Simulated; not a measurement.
# MgSe: changes ranked by their effect on the pressure

```xyz
2
Lattice="0.0000 2.7337 2.7337 2.7337 0.0000 2.7337 2.7337 2.7337 0.0000" Properties=species:S:1:pos:R:3 pbc="T T T"
Mg    0.0000    0.0000    0.0000
Se    2.7337    2.7337    2.7337
```

Atom numbers follow the list: Mg1, Se2.

Structure from Materials Project entry mp-10760 (possibly hypothetical), not relaxed further.

Method: DFT, r2SCAN, all-electron LAPW, scalar-relativistic.

The runs use a Γ-centred 10×10×10 k mesh, Fermi–Dirac smearing of 0.01 eV, basis error target 1 meV/atom, no spin polarisation.

In this reference run the pressure is 0.2 GPa (positive in compression). Each change below is made alone, on the same k mesh, with fractional coordinates held unless an atom is moved; x, y and z are the Cartesian axes.

**Question.** Order the changes by the shift of the pressure, most negative first.
A. functional pbe
B. volume scaled by 0.97
C. volume scaled by 1.03
D. no relativity
E. functional lda
F. functional pbesol

**Answer.** E (-2.8 GPa), C (-1.9 GPa), F (-0.8 GPa), D (+0.4 GPa), A (+1.3 GPa), B (+2.2 GPa).

Time and hardware: 7 timed runs behind this (inputs of 2 atoms) took 7.4 to 12 s of wall time each (median 7.8 s), on one thread (processor not recorded). The program was a development build.
